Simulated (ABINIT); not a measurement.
Runs of ABINIT 10.8.3 (patched build) on Mg. The structure is hexagonal, space group P6_3/mmc (No. 194). Conventional cell: a = 3.209 Å, b = 3.209 Å, c = 5.210 Å, α = 90.00°, β = 90.00°, γ = 120.00°. Around Mg (site symmetry -6m2) lie 12 Mg at 3.20 to 3.21 Å. 

```tsv
task	level	potentials or basis	cell	cutoff (eV)	fine-grid cutoff	cell freedom (optcell)	cutoff smearing ecutsm (Ha)	optimiser (ionmov)	force stop (Ha/bohr)	gap on the mesh (eV)	pressure (GPa)	V0 of scaled cells (Å³/atom)	B0 (GPa)
equation of state	RPBE	JTH PAW PBE v2.0	as given	517	1034.03 eV	-	-	-	-	-	-	23.73	32
equation of state	WC	JTH PAW PBE v2.0	as given	517	1034.03 eV	-	-	-	-	-	-	(a)	(b)
band structure	r2SCAN	JTH PAW LDA v2.0	as given	490	979.61 eV	-	-	-	-	none	-	-	-
equation of state	PW91	JTH PAW PBE v2.0	as given	517	1034.03 eV	-	-	-	-	-	-	22.99	34
relaxation of cell and atoms	revPBE+D3	JTH PAW PBE v2.0	relaxed to 20 GPa	517	1034.03 eV	2	0.5	2	0.0005	none	20.0	-	-
band structure	HCTH407	JTH PAW PBE v2.0	as given	517	1034.03 eV	-	-	-	-	none	-1.8	-	-
```

Alike in all rows: no spin polarisation; k mesh 10 × 10 × 5; smearing fermi-dirac 0.05 eV.

Question: Fill in the values left out.

Answer: (a) 22.62; (b) 37.

Caveats: the PAW data sets were made with another functional, which shifts forces and pressure a little; pressures at fixed basis lie under the slope of the energies (some runs); the cell was scaled at fixed shape and fractional positions, which overstates the stiffness of a crystal with free parameters, most of all of layers and chains (some runs); the volume moved by over 15 % (some runs); pairwise dispersion overbinds metals, which lowers pressure and volume (some runs).

A gap of «none» marks a metal or a gap under the smearing width.

Runs at the PBE level aren't shown here.

Wall times with 2 atoms in the input: HCTH407 band structure, 50 s; RPBE equation of state, 90 s; WC equation of state, 91 s; PW91 equation of state, 1.8 min; r2SCAN band structure, 1.9 min; revPBE+D3 cell relaxation, 2 min. They ran on one thread of Arm Neoverse V1. Launch command: `abinit run.abi > log 2>&1`. The times give a sense of scale, and aren't a controlled comparison. The hosts were shared with other jobs.
